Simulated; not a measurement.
A relaxation computed with an electronic-structure code, from input to last step.

```yaml
crystal:
  lattice:
    - [0.0, 2.831, 2.831]
    - [2.831, 0.0, 2.831]
    - [2.831, 2.831, 0.0]
  atoms:
    - { symbol: "Y", position: [0.5, 0.5, 0.5] }
    - { symbol: P, position: [0.0, 0.0, 0.0] }
basis:
  ecutwfc: 420
kpoints:
  mp_grid: { grid: [14, 14, 14] }
hamiltonian:
  xc: pbe
scf:
  occupations: { method: gaussian, width: 0.1 }
output:
  forces: true
  stress: true
  eigenvalues: true
relax:
  adjacent_minimum: "off"
  f_tol: 0.005
  max_steps: 80
  cell: { stress_tol: 0.05 }
```

```bash
dft run input.yaml --threads 1 --pin off --max-ram 2560MiB --backend cpu --events-out ev --progress --plain --runs-dir out
```

These are results of an electronic-structure code, DFT PBE, scalar-relativistic, plane waves, PAW, not measurements.

Of 4 frames 3 are shown, positions in Å and forces in eV/Å; the SCF threshold varies from step to step. Steps run on the plane waves of an earlier cell, with a Pulay correction in the pressure. The basis is chosen afresh for the last frame, the zero of the energies, and at times for earlier ones too; energy and pressure step there, also at an unchanged geometry. The mark taken_back stands on steps that the optimiser undid.

```xyz
2
Lattice="0.0000 2.8310 2.8310 2.8310 0.0000 2.8310 2.8310 2.8310 0.0000" Properties=species:S:1:pos:R:3:forces:R:3 pbc="T T T" step=1 free_energy_over_end_meV_per_atom=0.11 pressure_GPa=0.37
Y     2.8310    2.8310    2.8310    0.0000    0.0000    0.0000
P     0.0000    0.0000    0.0000    0.0000    0.0000    0.0000
2
Lattice="0.0000 2.8401 2.8401 2.8401 0.0000 2.8401 2.8401 2.8401 0.0000" Properties=species:S:1:pos:R:3:forces:R:3 pbc="T T T" step=2 free_energy_over_end_meV_per_atom=0.19 pressure_GPa=-0.46 taken_back
Y     2.8401    2.8401    2.8401    0.0000    0.0000    0.0000
P     0.0000    0.0000    0.0000    0.0000    0.0000    0.0000
2
Lattice="0.0000 2.8351 2.8351 2.8351 0.0000 2.8351 2.8351 2.8351 0.0000" Properties=species:S:1:pos:R:3:forces:R:3 pbc="T T T" step=4 free_energy_over_end_meV_per_atom=0.00 pressure_GPa=0.00
Y     2.8351    2.8351    2.8351    0.0000    0.0000    0.0000
P     0.0000    0.0000    0.0000    0.0000    0.0000    0.0000
```

The run took 15 s on 1 thread of Arm Neoverse V1 (shared host), peak memory 0.34 GiB.